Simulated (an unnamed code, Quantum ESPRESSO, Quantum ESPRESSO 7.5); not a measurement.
**Charging Co(0001), 4 layers**

Aim: potential against charge for Co(0001), 4 layers facing a metal electrode, and the capacitance that follows.

Program: Quantum ESPRESSO 7.5. Level of theory: plane-wave DFT, PBE, GBRV ultrasoft pseudopotentials (geometry by the unnamed code with PAW datasets; geometry under PBE). Results are calculated unless marked as measured.

Experimental background.

“Anisotropic work function of elemental crystals” (2019, arxiv:1902.07811) quotes from earlier work for Co (polycrystalline sample, no single face): work function, loosely compared (polycrystalline sample, no single face) 5 eV.

## (1) Set-up

The cell holds 4 atoms: 4 Co. Cell: a = 2.510 Å, b = 2.510 Å, c = 21.107 Å, α = 90.0°, β = 90.0°, γ = 60.0°. It derives from Co. Vacuum lies along c.

## (2) Geometry from the unnamed code

The geometry comes first, from a plane-wave PAW code, so that the later runs on this slab share one structure.

The input, input.yaml:

```yaml
crystal:
  lattice:
    - [2.51, 0.0, 0.0]
    - [1.255, 2.1737237635, 0.0]
    - [0.0, 0.0, 21.10683]
  atoms:
    - { symbol: Co, position: [0.6666666667, 0.6666666667, 0.3553352161], spin: 1.7 }
    - { symbol: Co, position: [0.0, 0.0, 0.4517784054], spin: 1.7 }
    - { symbol: Co, position: [0.6666666667, 0.6666666667, 0.5482215946], spin: 1.7 }
    - { symbol: Co, position: [0.0, 0.0, 0.6446647839], spin: 1.7 }
magnetization:
  spin_polarized: true
kpoints:
  mp_grid: { grid: [12, 12, 1] }
hamiltonian:
  xc: pbe
scf:
  occupations: { method: fermi_dirac, width: 0.1 }
  convergence: { dr2_threshold: 1.0e-08 }
efield:
  axis: 3
  dipole_correction: true
  ramp_position: 0.97
  ramp_width: 0.04
relax:
  f_tol: 0.01
  constraints: [{ sites: [0, 1] }]
output:
  write_potential: true
  write_density: true
  volumetric_format: npy
```

Command:

```bash
dft run input.yaml --threads 4 --pin off --max-ram 8192MiB --backend cpu --events-out ev --progress --plain --runs-dir out
```

Numbers of over 12 decimals in the logs are rounded to 6 here.

The program printed:

```text
Engine: dft, aarch64-unknown-linux-gnu
Pseudopotentials: kind: paw
Pseudopotential: Co, paw, valence charge 17, recommended cutoff 420 eV (normal), Co.paw
Functional definition: PBE
  parameter kappa = 0.804
  parameter beta = 0.066725
  exchange = pbe_x(kappa = kappa, mu = beta*pi^2/3)
  correlation = pbe_c(beta = beta)
Crystal: 4 atoms, lattice volume = 115.160 Å³
Basis set: ecut = 420 eV, 2261 PW (Γ), exchange–correlation on 36×36×288 points (8 copies of the dense FFT grid, shifted against one another)
Bands: 45, of which v1, the nominal top of the filled ones, is band 34 counted from 1 (33 counted from 0)
Symmetry: 6 space group operations
k-points: 19 of 144 (time reversal used)
Non-local potential: Co, projectors of the file, l = 0: 3, l = 1: 2, l = 2: 3, l = 3: 1
PAW form: soft (Blöchl's): semilocal exchange-correlation on the pseudo side does not see the compensation charge
PAW one-centre angular grid: Co, 590 points (default); XC on 64 Gauss nodes
Initial density: superposition of atomic densities (neutral atoms: chi_scale 0, normalization atom)
Starting moments: Σ|m| = 6.8 μB on 4 of 4 sites
Initial wavefunctions: pseudopotential atomic-orbital guess
Functional: x = pbe(κ = 0.804, μ = 0.219515), c = pbe(β = 0.066725)
SCF iter   1: F=—  HF=-20501.319453 eV  |F-HF|=—  |Δ(HF+E_count)|=         —  Δρ=5.32e-2 (↑1.12e-2 ↓5.32e-2)  dr2=5.49e0  dr2_m=7.34e-1  M=6.866 μB ∫|m|=7.075 μB  β_m=1.00  ethr=3.10e-3  p=0.000 e·Å  D=6.20e-6 V/Å  ΔV_dip=-0.00 eV  dr2_dipole=6.06e-7  V_vac-E_F(+/−)=7.44/7.44 eV  ⟨swp⟩=10.8  Hψ=8758  notcnv=0  defer=11
Mixer restart at iter 1: flushing history
efield: sawtooth ramp at fractional position 0.9700 (set: `efield.ramp_position`, or a place that a band, a saddle search or an elastic batch's reference lends), width 0.0400; the density the first Hamiltonian is built on has a dipole p = 0.000 e·Å; the dipole correction subtracts the counter field D = 6.20e-6 V/Å, which shifts the + side's vacuum level by -0.00 eV against the − side's; the planar-averaged density in the ramp window peaks in size at 1.1e-5 e/Å³
preconditioner: auto → LDOS  [metal: Δε(μ)=0.011 eV  Ē_g=6.909 eV  σ=0.100 eV  W_gap=0.03  n_scr=16 (ndim 8)  ℏωp=20.8 eV  f_vac=0.546  D(μ)=4.75/eV (n_scr^D=18)]
spin=Collinear: LDOS preconditioning applied to the charge; magnetization (m = ρ↑ − ρ↓) channel mixes plain (no charge-response kernel on spin).
SCF iter   2: F=—  HF=-20500.731104 eV  |F-HF|=—  |Δ(HF+E_count)|=   5.88e-1  Δρ=1.19e-2 (↑1.19e-2 ↓9.10e-3)  dr2=5.22e-1  dr2_m=7.36e-2  M=6.895 μB ∫|m|=7.365 μB  β_m=0.35  ethr=3.10e-3  p=0.000 e·Å  D=6.41e-5 V/Å  ΔV_dip=-0.00 eV  dr2_dipole=1.39e-5  V_vac-E_F(+/−)=6.55/6.55 eV  ⟨swp⟩=2.6  Hψ=3038  notcnv=0  defer=50
density mixer auto → msr1: a metal under ldos (density of states about μ 3.24 of a free-electron gas's, 16 screened modes)
SCF iter   3: F=—  HF=-20502.051581 eV  |F-HF|=—  |Δ(HF+E_count)|=    1.32e0  Δρ=4.76e-3 (↑4.76e-3 ↓4.68e-3)  dr2=9.09e-2  dr2_m=1.29e-2  M=6.916 μB ∫|m|=7.467 μB  β_m=0.49  ethr=7.68e-4  p=0.000 e·Å  D=3.82e-5 V/Å  ΔV_dip=-0.00 eV  dr2_dipole=3.91e-6  V_vac-E_F(+/−)=5.90/5.90 eV  ⟨swp⟩=2.9  Hψ=2864  notcnv=0  defer=49
SCF iter   4: F=—  HF=-20502.992510 eV  |F-HF|=—  |Δ(HF+E_count)|=         —  Δρ=5.04e-3 (↑5.04e-3 ↓2.98e-3)  dr2=3.87e-2  dr2_m=6.78e-3  M=6.973 μB ∫|m|=7.613 μB  β_m=0.49  ethr=1.34e-4  p=-0.000 e·Å  D=-2.97e-5 V/Å  ΔV_dip=0.00 eV  dr2_dipole=1.21e-7  V_vac-E_F(+/−)=5.27/5.27 eV  ⟨swp⟩=2.9  Hψ=3555  notcnv=0  defer=52
SCF iter   5: F=—  HF=-20503.131768 eV  |F-HF|=—  |Δ(HF+E_count)|=   1.39e-1  Δρ=2.57e-3 (↑1.52e-3 ↓2.57e-3)  dr2=1.10e-2  dr2_m=1.47e-3  M=6.906 μB ∫|m|=7.564 μB  β_m=0.65  ethr=5.69e-5  p=-0.000 e·Å  D=-6.12e-5 V/Å  ΔV_dip=0.00 eV  dr2_dipole=2.51e-6  V_vac-E_F(+/−)=5.11/5.11 eV  ⟨swp⟩=2.3  Hψ=3234  notcnv=0  defer=52
SCF iter   6: F=—  HF=-20503.155328 eV  |F-HF|=—  |Δ(HF+E_count)|=   2.36e-2  Δρ=1.18e-3 (↑8.72e-4 ↓1.18e-3)  dr2=3.25e-3  dr2_m=1.26e-4  M=6.878 μB ∫|m|=7.544 μB  β_m=0.82  ethr=1.61e-5  p=-0.000 e·Å  D=-1.09e-5 V/Å  ΔV_dip=0.00 eV  dr2_dipole=1.44e-8  V_vac-E_F(+/−)=5.04/5.04 eV  ⟨swp⟩=2.2  Hψ=2754  notcnv=0  defer=53
SCF iter   7: F=—  HF=-20503.158688 eV  |F-HF|=—  |Δ(HF+E_count)|=   3.36e-3  Δρ=4.19e-4 (↑2.97e-4 ↓4.19e-4)  dr2=5.00e-4  dr2_m=1.87e-5  M=6.861 μB ∫|m|=7.535 μB  β_m=0.79  ethr=4.78e-6  p=-0.000 e·Å  D=-1.47e-5 V/Å  ΔV_dip=0.00 eV  dr2_dipole=4.46e-7  V_vac-E_F(+/−)=5.00/5.00 eV  ⟨swp⟩=2.3  Hψ=3209  notcnv=0  defer=55
SCF iter   8: F=—  HF=-20503.158689 eV  |F-HF|=—  |Δ(HF+E_count)|=   1.76e-6  Δρ=2.44e-4 (↑2.44e-4 ↓1.96e-4)  dr2=1.02e-4  dr2_m=3.43e-6  M=6.859 μB ∫|m|=7.536 μB  β_m=0.71  ethr=7.36e-7  p=0.000 e·Å  D=7.01e-6 V/Å  ΔV_dip=-0.00 eV  dr2_dipole=3.88e-8  V_vac-E_F(+/−)=4.98/4.98 eV  ⟨swp⟩=2.9  Hψ=3534  notcnv=0  defer=55
SCF iter   9: F=—  HF=-20503.158673 eV  |F-HF|=—  |Δ(HF+E_count)|=   1.69e-5  Δρ=7.44e-5 (↑3.51e-5 ↓7.44e-5)  dr2=8.22e-6  dr2_m=1.59e-6  M=6.858 μB ∫|m|=7.537 μB  β_m=0.70  ethr=1.50e-7  p=0.000 e·Å  D=7.51e-7 V/Å  ΔV_dip=-0.00 eV  dr2_dipole=1.29e-9  V_vac-E_F(+/−)=4.98/4.98 eV  ⟨swp⟩=2.2  Hψ=2917  notcnv=0  defer=55
SCF iter  10: F=—  HF=-20503.158674 eV  |F-HF|=—  |Δ(HF+E_count)|=   1.10e-6  Δρ=2.98e-5 (↑2.98e-5 ↓2.41e-5)  dr2=1.93e-6  dr2_m=1.32e-7  M=6.858 μB ∫|m|=7.537 μB  β_m=0.63  ethr=1.21e-8  p=0.000 e·Å  D=7.57e-6 V/Å  ΔV_dip=-0.00 eV  dr2_dipole=3.30e-11  V_vac-E_F(+/−)=4.98/4.98 eV  ⟨swp⟩=2.5  Hψ=2595  notcnv=0  defer=55
SCF iter  11: F=—  HF=-20503.158674 eV  |F-HF|=—  |Δ(HF+E_count)|=   6.80e-7  Δρ=9.88e-6 (↑5.80e-6 ↓9.88e-6)  dr2=2.41e-7  dr2_m=1.94e-8  M=6.857 μB ∫|m|=7.537 μB  β_m=0.65  ethr=2.83e-9  p=0.000 e·Å  D=2.39e-6 V/Å  ΔV_dip=-0.00 eV  dr2_dipole=1.52e-8  V_vac-E_F(+/−)=4.98/4.98 eV  ⟨swp⟩=3.1  Hψ=3512  notcnv=0  defer=55
SCF iter  12: F=—  HF=-20503.158674 eV  |F-HF|=—  |Δ(HF+E_count)|=   5.65e-8  Δρ=6.00e-6 (↑3.43e-6 ↓6.00e-6)  dr2=5.12e-8  dr2_m=1.18e-8  M=6.857 μB ∫|m|=7.537 μB  β_m=0.78  ethr=3.55e-10  p=0.000 e·Å  D=6.29e-6 V/Å  ΔV_dip=-0.00 eV  dr2_dipole=2.42e-9  V_vac-E_F(+/−)=4.98/4.98 eV  ⟨swp⟩=2.3  Hψ=2461  notcnv=0  defer=55
SCF iter  13: F=—  HF=-20503.158674 eV  |F-HF|=—  |Δ(HF+E_count)|=   5.11e-8  Δρ=3.39e-6 (↑3.39e-6 ↓2.64e-6)  dr2=3.12e-8  dr2_m=3.54e-9  M=6.857 μB ∫|m|=7.537 μB  β_m=0.71  ethr=7.53e-11  p=0.000 e·Å  D=2.94e-6 V/Å  ΔV_dip=-0.00 eV  dr2_dipole=4.16e-9  V_vac-E_F(+/−)=4.98/4.98 eV  ⟨swp⟩=2.8  Hψ=3552  notcnv=0  defer=55
[...]
preconditioner: auto → LDOS  [metal: Δε(μ)=0.010 eV  Ē_g=6.764 eV  σ=0.100 eV  W_gap=0.03  n_scr=10 (ndim 8)  ℏωp=20.8 eV  f_vac=0.563  D(μ)=3.74/eV (n_scr^D=16)]
spin=Collinear: LDOS preconditioning applied to the charge; magnetization (m = ρ↑ − ρ↓) channel mixes plain (no charge-response kernel on spin).
SCF iter   2: F=—  HF=-20503.182457 eV  |F-HF|=—  |Δ(HF+E_count)|=   9.35e-5  Δρ=1.44e-4 (↑1.44e-4 ↓1.38e-4)  dr2=3.20e-4  dr2_m=1.66e-6  M=6.834 μB ∫|m|=7.499 μB  β_m=0.31  ethr=1.57e-6  p=0.002 e·Å  D=2.91e-3 V/Å  ΔV_dip=-0.06 eV  dr2_dipole=1.49e-4  V_vac-E_F(+/−)=4.93/4.99 eV  ⟨swp⟩=2.1  Hψ=2513  notcnv=0  defer=65
density mixer auto → msr1: a metal under ldos (density of states about μ 2.84 of a free-electron gas's, 16 screened modes)
SCF iter   3: F=—  HF=-20503.182457 eV  |F-HF|=—  |Δ(HF+E_count)|=   1.84e-7  Δρ=1.46e-4 (↑1.46e-4 ↓7.70e-5)  dr2=8.31e-5  dr2_m=6.86e-6  M=6.834 μB ∫|m|=7.500 μB  β_m=0.44  ethr=4.71e-7  p=0.002 e·Å  D=2.77e-3 V/Å  ΔV_dip=-0.06 eV  dr2_dipole=3.21e-5  V_vac-E_F(+/−)=4.93/4.99 eV  ⟨swp⟩=1.5  Hψ=1847  notcnv=0  defer=65
SCF iter   4: F=—  HF=-20503.182473 eV  |F-HF|=—  |Δ(HF+E_count)|=   1.61e-5  Δρ=6.57e-5 (↑5.63e-5 ↓6.57e-5)  dr2=2.38e-5  dr2_m=2.80e-6  M=6.835 μB ∫|m|=7.500 μB  β_m=0.50  ethr=1.22e-7  p=0.002 e·Å  D=2.83e-3 V/Å  ΔV_dip=-0.06 eV  dr2_dipole=8.01e-6  V_vac-E_F(+/−)=4.93/4.99 eV  ⟨swp⟩=1.9  Hψ=2096  notcnv=0  defer=65
SCF iter   5: F=—  HF=-20503.182482 eV  |F-HF|=—  |Δ(HF+E_count)|=   9.12e-6  Δρ=5.87e-5 (↑5.87e-5 ↓3.54e-5)  dr2=8.09e-7  dr2_m=2.19e-6  M=6.836 μB ∫|m|=7.501 μB  β_m=0.63  ethr=3.50e-8  p=0.002 e·Å  D=2.89e-3 V/Å  ΔV_dip=-0.06 eV  dr2_dipole=1.56e-7  V_vac-E_F(+/−)=4.93/4.99 eV  ⟨swp⟩=2.0  Hψ=2397  notcnv=0  defer=65
SCF iter   6: F=—  HF=-20503.182485 eV  |F-HF|=—  |Δ(HF+E_count)|=   2.82e-6  Δρ=2.32e-5 (↑2.32e-5 ↓8.32e-6)  dr2=4.66e-7  dr2_m=1.83e-7  M=6.836 μB ∫|m|=7.501 μB  β_m=0.67  ethr=1.19e-9  p=0.002 e·Å  D=2.93e-3 V/Å  ΔV_dip=-0.06 eV  dr2_dipole=3.87e-8  V_vac-E_F(+/−)=4.93/4.99 eV  ⟨swp⟩=3.0  Hψ=3522  notcnv=0  defer=65
SCF iter   7: F=—  HF=-20503.182485 eV  |F-HF|=—  |Δ(HF+E_count)|=   3.58e-8  Δρ=1.08e-5 (↑8.60e-6 ↓1.08e-5)  dr2=3.42e-7  dr2_m=2.06e-8  M=6.836 μB ∫|m|=7.501 μB  β_m=0.58  ethr=6.85e-10  p=0.002 e·Å  D=2.93e-3 V/Å  ΔV_dip=-0.06 eV  dr2_dipole=5.79e-8  V_vac-E_F(+/−)=4.93/4.99 eV  ⟨swp⟩=2.2  Hψ=2977  notcnv=0  defer=65
SCF iter   8: F=—  HF=-20503.182485 eV  |F-HF|=—  |Δ(HF+E_count)|=   7.35e-9  Δρ=4.44e-6 (↑4.44e-6 ↓2.07e-6)  dr2=1.67e-8  dr2_m=9.81e-9  M=6.836 μB ∫|m|=7.501 μB  β_m=0.67  ethr=5.03e-10  p=0.002 e·Å  D=2.93e-3 V/Å  ΔV_dip=-0.06 eV  dr2_dipole=2.06e-9  V_vac-E_F(+/−)=4.93/4.99 eV  ⟨swp⟩=2.2  Hψ=2938  notcnv=0  defer=65
SCF iter   9: F=—  HF=-20503.182485 eV  |F-HF|=—  |Δ(HF+E_count)|=   2.57e-8  Δρ=1.82e-6 (↑1.69e-6 ↓1.82e-6)  dr2=1.04e-8  dr2_m=1.11e-9  M=6.837 μB ∫|m|=7.502 μB  β_m=0.57  ethr=2.46e-11  p=0.002 e·Å  D=2.93e-3 V/Å  ΔV_dip=-0.06 eV  dr2_dipole=2.48e-11  V_vac-E_F(+/−)=4.93/4.99 eV  ⟨swp⟩=3.2  Hψ=3257  notcnv=0  defer=65
SCF iter  10: F=—  HF=-20503.182485 eV  |F-HF|=—  |Δ(HF+E_count)|=   3.75e-9  Δρ=8.38e-7 (↑8.38e-7 ↓5.73e-7)  dr2=5.90e-10  dr2_m=3.24e-10  M=6.837 μB ∫|m|=7.502 μB  β_m=0.60  ethr=1.53e-11  p=0.002 e·Å  D=2.93e-3 V/Å  ΔV_dip=-0.06 eV  dr2_dipole=6.89e-12  V_vac-E_F(+/−)=4.93/4.99 eV  ⟨swp⟩=2.1  Hψ=2733  notcnv=0  defer=65
SCF iter  11: F=-20503.182485 eV  HF=-20503.182485 eV  |F-HF|=7.52e-9  |Δ(HF+E_count)|=   3.17e-9  Δρ=9.82e-7 (↑5.21e-7 ↓9.82e-7)  dr2=6.14e-9  dr2_m=1.74e-10  M=6.837 μB ∫|m|=7.502 μB  ethr=1.00e-12  p=0.002 e·Å  D=2.93e-3 V/Å  ΔV_dip=-0.06 eV  dr2_dipole=2.02e-9  V_vac-E_F(+/−)=4.93/4.99 eV  ⟨swp⟩=6.2  Hψ=10109  notcnv=0
SCF 4 converged in 11 iterations: F = -20503.182485 eV  dr2 = 6.14e-9
relax step   4: F+E_penalty+E_count = -20503.18248504 eV  Δ(F+E_penalty+E_count) = -2.555e-4 eV  max|allowed force component| = 8.209e-3 eV/Å  Δτ_max = 0.0087 Å  (11 SCF iters, accepted)
NSCF: frozen V_eff on 19 k-points
the band table was solved once a step of the walk had ended and its energy, with any forces and stress, was formed, with the checks that follow a solve (9099 applications of the Hamiltonian). They found nothing against the state; the energy, forces and stress were not computed again (output.eigenvalues in the input reference)
WARN: The output density's exchange-correlation potential varies sharply where the density is thin. Do not read a vacuum level from v_tot or v_xc, or from such a field of the output density. On a cell that repeats whose density bears no net charge and no dipole along the vacuum's axis use v_es (v_loc + v_h of the components); under efield.dipole_correction with no amplitude use v_es + v_field, which holds any externa [...]
SCF converged after 11 iterations
Magnetization: 6.8365 μB (37.4183 up, 30.5817 down)
Absolute magnetization: 7.5036 μB (∫|ρ↑−ρ↓|, with the PAW one-centre terms)
Spin contamination: 0.1418 ħ² per cell (⟨S²⟩ above its minimum at these occupations)
Per-site moments (μB) at R_I (Å): [(1.819622, 1.030734), (1.757761, 1.030734), (1.742082, 1.000738), (1.792769, 1.000738)]
Free energy (F): -20503.182485 eV
Harris-Foulkes:  -20503.182485 eV  (|F-HF|=7.52e-9)
Internal energy: -20503.052757 eV  (E = F + TS)
E sigma→0 (E₀):  -20503.117621 eV
Entropy (-TS):   -0.129728 eV (-32.432 meV/atom)
Fermi energy:    4.078660 eV
Dipole field:    D = 0.003006 V/Å  (p = 0.001913 e·Å, saw-weighted, corrected)
Work function:   Φ+ = 4.9252 eV   Φ− = 4.9887 eV
Levels:          The Fermi level and band energies are counted from a zero that moves with the ramp; work functions are not
--- Per-component energies (eV) ---
  E_band       = -1965.362763
  E_kinetic    = 1808.856048
  E_local      = -117653.061611  (includes V_loc(G=0)·N_el)
  E_nonlocal   = 1821.382071
  E_hartree    = 57416.192121
  E_xc         = -632.277536
  E_vxc        = -815.575014  (∫ρ·V_xc dr)
  E_paw        = -6063.645386  (= ΣΔE_a)
  E_vpaw       = -1959.316687  (= ΣTr[D̂ρ^β])
  E_aug_tail   = 0.000296  (compensation charges beyond the density's cutoff)
  E_efield     = 0.000003  (sawtooth field / dipole correction)
  E_vefield    = -0.039552  (∫n·V_field dr)
  E_ewald      = 42799.501237
  E_smearing   = -0.129728  (= −TS)
  E_closure    = 0.000000  (closes the sum)
  Σ components = -20503.182485   (vs F -20503.182485, Δ=0.00e0)
--- Forces (eV/Å), atoms counted from 1 ---
  atom   1  Co     0.00000000     0.00000000     0.50235481
  atom   2  Co    -0.00000000     0.00000000    -0.49948821
  atom   3  Co    -0.00000000     0.00000000     0.00532334
  atom   4  Co     0.00000000    -0.00000000    -0.00820932
  max |Σ_I F_I| component: 1.94e-5 eV/Å
--- Band table (eV; the first three rows and the last of 38) ---
  k-point 0 ↑: bands = [... 30 lower, 1.7266, 2.2556, 2.2556, 2.6496, 2.6496, 3.0089, 3.0089, 3.1494, ... 7 higher]
  k-point 1 ↑: bands = [... 30 lower, 1.8171, 2.1634, 2.2256, 2.5088, 2.6278, 2.6591, 2.9146, 3.0085, ... 7 higher]
  k-point 2 ↑: bands = [... 30 lower, 1.9276, 2.0648, 2.1571, 2.2680, 2.5621, 2.5965, 3.0048, 3.2068, ... 7 higher]
  k-point 18 ↓: bands = [... 30 lower, 4.2380, 4.8453, 4.8744, 4.9286, 5.0379, 5.0812, 9.6314, 10.0181, ... 7 higher]
--- Relaxed structure (4 steps of the walk, 4 accepted, 0 SCFs on fresh bases) ---
  F+E_penalty+E_count = -20503.18248504 eV   max|allowed force component| = 8.209e-3 eV/Å
  atoms:
    - { symbol: Co, position: [0.666667, 0.666667, 0.355335] }
    - { symbol: Co, position: [0.0, 0.0, 0.451778] }
    - { symbol: Co, position: [0.666667, 0.666667, 0.548687] }
    - { symbol: Co, position: [-5.273124589620343e-18, 0, 0.640869] }
```

The job ended after 24 s (4 threads of Arm Neoverse V2, shared host; peak memory 0.55 GiB; 93 s of CPU time).

Step by step:

| step | energy less that of the first step (eV) | largest force component (eV/Å) |
| --- | --- | --- |
| 1 | 0.0000 | 0.4887 |
| 2 | -0.0156 | 0.3161 |
| 3 | -0.0236 | 0.0611 |
| 4 | -0.0238 | 0.0082 |

The atoms that moved most (Å):

| atom | dx | dy | dz | length |
| --- | --- | --- | --- | --- |
| Co4 | 0.000 | 0.000 | -0.080 | 0.080 |
| Co3 | 0.000 | 0.000 | 0.010 | 0.010 |

The relaxation lowers the energy by 6 meV an atom. Held were the atoms numbered 1 and 2; the forces quoted are those on the free ones.

This step gave:

```
free energy                     : -20503.1825 eV
energy at zero smearing         : -20503.1176 eV
smearing term TS                : 0.1297 eV
Fermi energy                    : 4.079 eV
magnetization                   : 6.837 μB
absolute magnetization          : 7.504 μB
site moments                    : 1.820, 1.758, 1.742, 1.793 μB
symmetry operations             : 6
work function of the upper face : 4.925 eV
work function of the lower face : 4.989 eV
dipole along the normal         : 0.001913 e·Å
```

(Continued in part 2 of 8.)

[Logs are printed without paths, hosts, clocks, repeated set-up lines and the standing remarks that a program may print on its own settings, such as how far it seeks lower states.]

[Hosts, paths, dates, database ids (printed as entryN), source tags and the programs' standing remarks are cut or masked in the printed files.]

[Maps of the electrostatic potential energy from the unnamed code leave out the sawtooth potential of an applied field or a dipole correction, so their vacuum need not be flat; planar profiles and work functions include it.]
